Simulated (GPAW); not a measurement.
# Te2Pd (Merenskyite) (P-3m1) in GPAW: further runs

The runs below take Te2Pd (Merenskyite) through single point, relaxation of cell and atoms, with PBE, revPBE.

Everything below comes from runs of GPAW 26.7.0. Logs are shortened: lines on timing, memory, paths and dates and some standing lists are left out, and cuts for length are marked. The log counts tension as positive stress, the text compression.

## (1) The structure

The structure is trigonal, space group P-3m1 (No. 164). Conventional cell: a = 4.037 Å, b = 4.037 Å, c = 5.126 Å, α = 90.00°, β = 90.00°, γ = 120.00°. Te (site symmetry 3m) is surrounded by 3 Pd at 2.66 Å. Around Pd (site symmetry -3m) lie 6 Te at 2.66 Å.

## (2) Single point, PBE

run.py reads:

```python
from ase.dft.bandgap import bandgap
from ase.io import read, write
from ase.units import GPa
from gpaw import GPAW, PW

atoms = read('Te2Pd.xyz')

calc = GPAW(mode=PW(1200),
            xc='PBE',
            kpts={'size': (6, 6, 4), 'gamma': True},
            occupations={'name': 'fermi-dirac', 'width': 0.05},
            nbands=26,
            convergence={'density': 1e-05, 'energy': 1e-05},
            maxiter=75,
            txt='gpaw.txt')
atoms.calc = calc
energy = atoms.get_potential_energy()
forces = atoms.get_forces()
stress = atoms.get_stress()
calc.write('gs.gpw')
write('result.traj', atoms)
print(f'Energy: {energy:.6f} eV')
print('Forces (eV/A):')
print(forces.round(4))
print('Stress (GPa):', (stress / GPa).round(3))
print('Fermi level:', round(calc.get_fermi_level(), 4), 'eV')
print(f'Gap: {bandgap(calc)[0]:.4f} eV, direct: {bandgap(calc, direct=True)[0]:.4f} eV')
```

Te2Pd.xyz reads:

```xyz
3
Lattice="4.0365000000 0.0000000000 0.0000000000 -2.0182500000 3.4957115424 0.0000000000 0.0000000000 0.0000000000 5.1262000000" Properties=species:S:1:pos:R:3 pbc="T T T"
Te     2.0182500002      1.1652371807      3.8446500000
Te    -0.0000000002      2.3304743617      1.2815500000
Pd     0.0000000000      0.0000000000      0.0000000000
```

Potentials or basis: GPAW PAW data sets (gpaw-data 1.2.1), pw.

Started as:

```sh
$ OMP_NUM_THREADS=1 python run.py
```

gpaw.txt:

```text
__  _  _
 | _ |_)|_||  |
 |__||  | ||/\| - 26.7.0

Input parameters:
  mode=PW(ecut=1200.0),
  convergence={'density': 1e-05, 'energy': 1e-05},
  kpts=MonkhorstPack(size=(6, 6, 4), gamma=True),
  maxiter=75,
  nbands=26,
  occupations=Occupations(name='fermi-dirac', width=0.05),
  xc=XC(name='PBE')

Diagonalizing LCAO Hamiltonian
Converting LCAO to pw mode

             Te

         Te

       Pd

Atoms  # Å, Bohr magnetons
|   | symbol |         x |        y |        z |    initial magnetic moments |
|---|--------|-----------|----------|----------|-----------------------------|
| 0 |     Te |  2.018250 | 1.165237 | 3.844650 | ( 0.0000,  0.0000,  0.0000) |
| 1 |     Te | -0.000000 | 2.330474 | 1.281550 | ( 0.0000,  0.0000,  0.0000) |
| 2 |     Pd |  0.000000 | 0.000000 | 0.000000 | ( 0.0000,  0.0000,  0.0000) |

Unit cell  # Å
| periodic |         x |        y |        z |  lengths |     angles |
|----------|-----------|----------|----------|----------|------------|
|      yes |  4.036500 | 0.000000 | 0.000000 | 4.036500 |  90.000000 |
|      yes | -2.018250 | 3.495712 | 0.000000 | 4.036500 |  90.000000 |
|      yes |  0.000000 | 0.000000 | 5.126200 | 5.126200 | 120.000000 |

Number of symmetries: 12
Symmetry operations  # r_c * U_cc + t_c -> r_c
|    | kind |            matrix            |
|----|------|------------------------------|
|  0 |  σ   |  1, 1, 0,  0,-1, 0,  0, 0, 1 |
|  1 |  S6  |  1, 1, 0, -1, 0, 0,  0, 0,-1 |
|  2 |  E   |  1, 0, 0,  0, 1, 0,  0, 0, 1 |
|  3 |  C2  |  1, 0, 0, -1,-1, 0,  0, 0,-1 |
|  4 |  C2  |  0, 1, 0,  1, 0, 0,  0, 0,-1 |
|  5 |  C3  |  0, 1, 0, -1,-1, 0,  0, 0, 1 |
|  6 |  S6  |  0,-1, 0,  1, 1, 0,  0, 0,-1 |
|  7 |  σ   |  0,-1, 0, -1, 0, 0,  0, 0, 1 |
|  8 |  σ   | -1, 0, 0,  1, 1, 0,  0, 0, 1 |
|  9 |  i   | -1, 0, 0,  0,-1, 0,  0, 0,-1 |
| 10 |  C3  | -1,-1, 0,  1, 0, 0,  0, 0, 1 |
| 11 |  C2  | -1,-1, 0,  0, 1, 0,  0, 0,-1 |

BZ-sampling:
  Number of BZ points: 144
  Number of IBZ points: 24

  Monkhorst-Pack size: [6, 6, 4]
  Monkhorst-Pack shift: [0.08333333333333333, 0.08333333333333333, 0.125]

K-points  # in reciprocal-cell coordinates
|     |                                coordinates |     weight |
|-----|--------------------------------------------|------------|
|   0 | (  0.00000000,   0.00000000,   0.00000000) | 0.00694444 |
|   1 | (  0.00000000,   0.00000000,   0.25000000) | 0.01388889 |
|   2 | (  0.00000000,   0.00000000,   0.50000000) | 0.00694444 |
|   3 | (  0.16666667,   0.00000000,  -0.25000000) | 0.04166667 |
|   4 | (  0.16666667,   0.00000000,   0.00000000) | 0.04166667 |
|   5 | (  0.16666667,   0.00000000,   0.25000000) | 0.04166667 |
|   6 | (  0.16666667,   0.00000000,   0.50000000) | 0.04166667 |
|   7 | (  0.33333333,  -0.16666667,   0.00000000) | 0.04166667 |
|   8 | (  0.33333333,  -0.16666667,   0.25000000) | 0.08333333 |
|   9 | (  0.33333333,  -0.16666667,   0.50000000) | 0.04166667 |
| ... |                                            |            |
|  23 | (  0.50000000,   0.50000000,   0.50000000) | 0.02083333 |

Plane wave coefficients: 6857
Cutoff: 1200.0 eV

Spin-components: 1 (collinear spins)
Bands:           26
Projectors:      16
Spin-degeneracy: 2
Datatype:        complex128

Parallelization:
  kpt:    1
  domain: 1
  band:   1

Density:
  Valence electrons: 28.0
  Components: 1
  Grid points: [35 35 42]
  Charge: 0.0  # |e|

Potential:
  Grid points: [35 35 42]

species:
  Te:
    name:    Tellurium
    Z:       52.0
    valence: 6
    core:    46
    charge:  0.0  # [|e|]
    compensation charges:
      type: gauss
      rc: 0.36  # [Å]
      lmax: 2
    cutoffs:
      filter: 2.09  # [Å]
      core: 3.17  # [Å]
    projectors
    | kind |    occ | energy [eV] | rcut [Å] |
    |------|--------|-------------|----------|
    |   5s |  2.000 |     -15.089 |    1.180 |
    |   5p |  4.000 |      -5.955 |    1.196 |
    |    s |        |      12.123 |    1.180 |
    |    p |        |      21.256 |    1.196 |
    |    d |        |       0.000 |    1.238 |

    Using partial waves for Te as LCAO basis

  Pd:
    name:    Palladium
    Z:       46.0
    valence: 16
    core:    30
    charge:  0.0  # [|e|]
    compensation charges:
      type: gauss
      rc: 0.38  # [Å]
      lmax: 2
    cutoffs:
      filter: 2.38  # [Å]
      core: 2.28  # [Å]
    projectors
    | kind |    occ | energy [eV] | rcut [Å] |
    |------|--------|-------------|----------|
    |   5s |  0.000 |      -3.315 |    1.228 |
    |   4p |  6.000 |     -51.209 |    1.360 |
    |   5p |  0.000 |      -0.314 |    1.360 |
    |   4d | 10.000 |      -4.047 |    1.228 |
    |    s |        |      23.896 |    1.228 |
    |    d |        |      23.165 |    1.228 |

    Using partial waves for Pd as LCAO basis

Reference energy: -506808.857586  # eV

eigensolver:
  PPCG
  Converge bands: occupied
  niter=2

density mixing:
  MSR1-Mixer
  Pratt-step length: 0.05
  Maximum mixing coefficient: 0.75
  Old densities: 10
  SVD Regularization: 0.005
  Good broyden scale: 1.0
  Trust region scale: 1.0
  Backstep threshold: 4.0
  History deletion threshold: 6.0
  Fourier metric: weight=20.0, sigma=0.015

occupation numbers:
  Fermi-Dirac:
    width: 0.0500  # eV

poisson solver:
  ecut: 9600.0  # eV

xc functional:
  name: PBE with 2 nearest neighbor stencil

convergence criteria:
- Maximum integral of absolute [dens]ity change: 1e-05 electrons / valence electron
- Maximum [total energy] change in last 3 cyles: 1e-05 eV / valence electron
- Maximum integral of absolute [eigenst]ate change: 4e-08 eV^2 / valence electron
maximum number of iterations: 75

SCF iterations
|iter     | |      energy | eigst |  dens |
|---------|-|-------------|-------|-------|
|iter:   1| |  -14.320067 | +0.46 |       |
|iter:   2| |  -12.628523 | -1.38 | -0.86 |
|iter:   3| |  -11.255715 | -1.03 | -1.01 |
|iter:   4| |  -11.213144 | -2.52 | -1.46 |
|iter:   5| |  -11.182628 | -2.71 | -1.63 |
|iter:   6| |  -11.181137 | -4.08 | -2.27 |
|iter:   7| |  -11.181068 | -4.87 | -2.80 |
|iter:   8| |  -11.181075c| -5.83 | -3.45 |
|iter:   9| |  -11.181075c| -6.95 | -4.07 |
|iter:  10| |  -11.181075c| -7.92c| -4.59 |
|iter:  11| |  -11.181075c| -8.09c| -5.26c|

Converged in 11 steps
Energy contributions relative to reference atoms: (reference = -506808.857586)

Energy contributions:
  Kinetic:          15.434339
  Coulomb:         -18.284687
  Zero:              0.084725
  External:          0.000000
  Xc:               -8.408103
  Entropy:          -0.014697
  Spinorbit:         0.000000
  ----------------------------
  Free energy:     -11.188423
  Extrapolated:    -11.181075

dipole moment: (-6.015334, -10.418863, -15.278485)  # |e|*Ang

Fermi level: 8.283
Eigenvalues  # (at kpt = [0.000, 0.000, 0.000])
| band index |      eig [eV] | occ [0-2] |
|------------|---------------|-----------|
|          0 |       -43.009 |     2.000 |
|        ... |               |           |
|          5 |         1.948 |     2.000 |
|          6 |         2.740 |     2.000 |
|          7 |         2.740 |     2.000 |
|          8 |         4.531 |     2.000 |
|          9 |         4.531 |     2.000 |
|         10 |         5.806 |     2.000 |
|         11 |         7.986 |     1.995 |
|         12 |         7.986 |     1.995 |
|         13 |         9.041 |     0.000 |
|         14 |         9.041 |     0.000 |
|         15 |         9.950 |     0.000 |
|         16 |        11.203 |     0.000 |
|         17 |        13.462 |     0.000 |
|         18 |        14.531 |     0.000 |
|         19 |        14.531 |     0.000 |
|         20 |        17.778 |     0.000 |
|        ... |               |           |
|         25 |        18.927 |     0.000 |

No gap
No difference between direct/indirect transitions

Forces  # eV/Ang
|        x |        y |        z |
|----------|----------|----------|
|  0.00000 | -0.00000 | -0.91377 |  # Te   0
|  0.00000 |  0.00000 |  0.91377 |  # Te   1
| -0.00000 |  0.00000 |  0.00000 |  # Pd   2

Stress tensor  # eV/Ang^3
|         x |         y |         z |
|-----------|-----------|-----------|
| -0.040874 | -0.000000 |  0.000000 |
| -0.000000 | -0.040874 | -0.000000 |
|  0.000000 | -0.000000 | -0.034476 |

# Writing to gs.gpw (mode='')
```

Run time: 57 s. Hardware: 1 thread of INTEL XEON PLATINUM 8581C at 2.10GHz (Emerald Rapids), shared host; peak memory 0.32 GiB.

What came out:

| Quantity | Value |
| --- | --- |
| Free energy | -11.1884 eV |
| Pressure | 6.2 GPa |
| Largest force | 0.914 eV/Å |
| Band gap on the k mesh | none (metal or under the smearing width) |

Forces on the atoms (eV/Å):
```
Te   0.000  0.000 -0.914
Te   0.000  0.000  0.914
Pd   0.000  0.000  0.000
```

Stress tensor (GPa, compression positive):
```
6.55 0.00 0.00
0.00 6.55 0.00
0.00 0.00 5.52
```

Caveat: the cell's inner coordinates are idealised or old, which leaves forces on the atoms.

## (3) Relaxation of cell and atoms, revPBE

run.py reads:

```python
from ase import Atoms
from ase.filters import FrechetCellFilter
from ase.io import write
from ase.optimize import FIRE
from gpaw import GPAW, PW

atoms = Atoms(['Te', 'Te', 'Pd'],
              cell=[[4.0365, 0.0, 0.0],
                    [-2.01825, 3.4957115424, 0.0],
                    [0.0, 0.0, 5.1262]],
              scaled_positions=[[0.6666666667, 0.3333333333, 0.75],
                                [0.3333333333, 0.6666666667, 0.25],
                                [0.0, 0.0, 0.0]],
              pbc=True)

calc = GPAW(mode=PW(600),
            xc='revPBE',
            kpts={'size': (8, 8, 5), 'gamma': True},
            occupations={'name': 'fermi-dirac', 'width': 0.05},
            nbands=26,
            convergence={'density': 1e-05, 'forces': 0.0001},
            maxiter=150,
            txt='gpaw.txt')
atoms.calc = calc
opt = FIRE(FrechetCellFilter(atoms), trajectory='relax.traj', logfile='-')
done = opt.run(fmax=0.05, steps=60)
calc.write('gs.gpw')
write('result.traj', atoms)
print('Converged:', done)
print('Cell:', atoms.cell.cellpar().round(4))
print('Volume:', round(atoms.get_volume(), 4))
print(atoms.get_scaled_positions().round(5))
```

Potentials or basis: the program's PAW data sets (release 1.2.1) made for this functional, pw.

Started as:

```sh
$ OMP_NUM_THREADS=1 python run.py
```

gpaw.txt:

```text
__  _  _
 | _ |_)|_||  |
 |__||  | ||/\| - 26.7.0

Input parameters:
  mode=PW(ecut=600.0),
  convergence={'density': 1e-05, 'forces': 0.0001},
  kpts=MonkhorstPack(size=(8, 8, 5), gamma=True),
  maxiter=150,
  nbands=26,
  occupations=Occupations(name='fermi-dirac', width=0.05),
  xc=XC(name='revPBE')

Diagonalizing LCAO Hamiltonian
Converting LCAO to pw mode

             Te

         Te

       Pd

Atoms  # Å, Bohr magnetons
|   | symbol |         x |        y |        z |    initial magnetic moments |
|---|--------|-----------|----------|----------|-----------------------------|
| 0 |     Te |  2.018250 | 1.165237 | 3.844650 | ( 0.0000,  0.0000,  0.0000) |
| 1 |     Te | -0.000000 | 2.330474 | 1.281550 | ( 0.0000,  0.0000,  0.0000) |
| 2 |     Pd |  0.000000 | 0.000000 | 0.000000 | ( 0.0000,  0.0000,  0.0000) |

Unit cell  # Å
| periodic |         x |        y |        z |  lengths |     angles |
|----------|-----------|----------|----------|----------|------------|
[... 2431 lines left out ...]
| 0.000000 | 0.000000 | 0.004469 |

Forces  # eV/Ang
|       x |       y |        z |
|---------|---------|----------|
| 0.00000 | 0.00000 |  0.12647 |  # Te   0
| 0.00000 | 0.00000 | -0.12647 |  # Te   1
| 0.00000 | 0.00000 |  0.00000 |  # Pd   2

Interpolating wave functions to new cell
[... 227 lines left out ...]
No gap
No difference between direct/indirect transitions

Stress tensor  # eV/Ang^3
|         x |         y |        z |
|-----------|-----------|----------|
|  0.004918 | -0.000000 | 0.000000 |
| -0.000000 |  0.004918 | 0.000000 |
|  0.000000 |  0.000000 | 0.002567 |

Forces  # eV/Ang
|        x |        y |        z |
|----------|----------|----------|
| -0.00000 |  0.00000 |  0.08348 |  # Te   0
|  0.00000 | -0.00000 | -0.08348 |  # Te   1
|  0.00000 | -0.00000 |  0.00000 |  # Pd   2
[... 232 lines left out ...]
Stress tensor  # eV/Ang^3
|         x |         y |         z |
|-----------|-----------|-----------|
|  0.002289 | -0.000000 |  0.000000 |
| -0.000000 |  0.002289 | -0.000000 |
|  0.000000 | -0.000000 |  0.000491 |

Forces  # eV/Ang
|       x |       y |        z |
|---------|---------|----------|
| 0.00000 | 0.00000 |  0.03617 |  # Te   0
| 0.00000 | 0.00000 | -0.03617 |  # Te   1
| 0.00000 | 0.00000 |  0.00000 |  # Pd   2

Interpolating wave functions to new cell
[... 237 lines left out ...]
Forces  # eV/Ang
|        x |        y |        z |
|----------|----------|----------|
| -0.00000 | -0.00000 | -0.01889 |  # Te   0
|  0.00000 |  0.00000 |  0.01889 |  # Te   1
|  0.00000 |  0.00000 |  0.00000 |  # Pd   2

# Writing to gs.gpw (mode='')
```

stdout:

```text
Step          Energy          fmax
FIRE:    0       -9.943140        1.263440
FIRE:    1       -9.998269        0.999173
FIRE:    2      -10.066667        0.560832
FIRE:    3      -10.102186        0.106118
FIRE:    4      -10.087646        0.361660
FIRE:    5      -10.088749        0.349561
FIRE:    6      -10.090799        0.325712
FIRE:    7      -10.093522        0.290521
FIRE:    8      -10.096529        0.244910
FIRE:    9      -10.099395        0.190035
FIRE:   10      -10.101693        0.127438
FIRE:   11      -10.103071        0.059057
FIRE:   12      -10.103264        0.048634
Converged: True
Cell: [  4.1245   4.1245   5.2295  90.      90.     120.    ]
Volume: 77.0438
[[0.66667 0.33333 0.73966]
 [0.33333 0.66667 0.26034]
 [0.      0.      0.     ]]
```

Wall time 11 min (1 thread of Arm Neoverse V1, shared host); peak memory 0.4 GiB.

Results:

| Property | Result |
| --- | --- |
| Free energy | -10.1033 eV |
| Relaxed volume | 25.68 Å³/atom |
| Relaxed cell | a = 4.125 Å, b = 4.125 Å, c = 5.230 Å, α = 90.00°, β = 90.00°, γ = 120.00° |
| Space group after relaxing (to 0.05 Å) | P-3m1 (No. 164) |
| Energy gained by relaxing | 53.3 meV/atom |
| Ionic steps | 13 |
| Pressure after relaxing | 0.2 GPa |
| Largest force after relaxing | 0.019 eV/Å |
| Band gap on the k mesh | none (metal or under the smearing width) |

Forces in eV/Å, atoms in the order of the input:
```
Te   0.000  0.000 -0.019
Te   0.000  0.000  0.019
Pd   0.000  0.000  0.000
```

The path:
```
step  energy change (eV)  largest force (eV/Å)  pressure (GPa)  volume (Å³)
   1              0.0000                0.9766            7.86        72.33
   2             -0.0551                0.7692            6.18        73.19
   3             -0.1233                0.4320            3.46        74.77
   4             -0.1587                0.0685            0.53        76.78
   5             -0.1440                0.2425           -1.99        78.92
   6             -0.1451                0.2344           -1.92        78.86
   7             -0.1471                0.2184           -1.78        78.73
   8             -0.1499                0.1947           -1.59        78.55
   9             -0.1529                0.1639           -1.33        78.31
  10             -0.1558                0.1265           -1.02        78.04
  11             -0.1582                0.0835           -0.66        77.73
  12             -0.1596                0.0362           -0.27        77.41
  13             -0.1598                0.0189            0.18        77.04
```

Final structure:
```cif
data_structure
_symmetry_space_group_name_H-M 'P 1'
_symmetry_Int_Tables_number 1
_cell_length_a 4.1245
_cell_length_b 4.1245
_cell_length_c 5.2295
_cell_angle_alpha 90.000
_cell_angle_beta 90.000
_cell_angle_gamma 120.000
_cell_volume 77.04
loop_
_atom_site_label
_atom_site_type_symbol
_atom_site_fract_x
_atom_site_fract_y
_atom_site_fract_z
_atom_site_occupancy
Te1 Te 0.66667 0.33333 0.73966 1
Te2 Te 0.33333 0.66667 0.26034 1
Pd1 Pd 0.00000 0.00000 0.00000 1
```

Caveat: the real-space grid changes only in steps as the cell moves. The run has no spin-orbit coupling, so splittings on Te are missing.
